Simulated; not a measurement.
Crystal: InP.

```
CELL_PARAMETERS angstrom
4.16811 0.00000 0.00000
-2.08406 3.60969 0.00000
0.00000 0.00000 6.83999
ATOMIC_POSITIONS crystal
In 0.33333 0.66667 0.00020
In 0.66667 0.33333 0.50020
P 0.33333 0.66667 0.37480
P 0.66667 0.33333 0.87480
```

Measurements of this composition are mostly on another form, of space group No. 216.

```yaml
Program: an electronic-structure code
Task: relaxation of cell and atoms
Functional: PBE
Potentials_or_basis: built-in PAW
Cutoff: "420 eV (not typed: the program's choice for these potentials)"
k_mesh: 7 × 7 × 4
Occupations: fermi-dirac, width 0.05 eV
Spin: no spin polarisation
```

At the start: volume 25.73 Å³/atom.

Where does the relaxation end?

It ends after 4 steps and the volume is 26.45 Å³/atom (+2.8 %); space group P6_3mc (No. 186, to 0.05 Å).

The path:
| step | energy change (eV) | largest force (eV/Å) | volume (Å³) |
| --- | --- | --- | --- |
| 1 | 0.0000 | 0.0009 | 102.91 |
| 2 | -0.0138 | 0.0019 | 106.38 |
| 3 | -0.0145 | 0.0008 | 105.81 |
| 4 | -0.0152 | 0.0008 | 105.81 |

Final structure:
```
CELL_PARAMETERS angstrom
4.20769 0.00000 0.00000
-2.10384 3.64396 0.00000
0.00000 0.00000 6.90099
ATOMIC_POSITIONS crystal
In 0.33333 0.66667 0.00009
In 0.66667 0.33333 0.50009
P 0.33333 0.66667 0.37491
P 0.66667 0.33333 0.87491
```

Caveat: the plane-wave basis is chosen anew once the cell has moved, so the energies of steps on either side of that aren't comparable.

Time and hardware: the PBE cell relaxation behind this (4 atoms in its input) needed 7.5 s of wall time on 2 threads of Arm Neoverse V2, with a peak memory of 0.35 GiB. Command: `dft run input.yaml --threads 2 --pin off --max-ram 5120MiB --backend cpu --events-out ev --progress --plain --runs-dir out`. The host was shared, and the program was a development build.
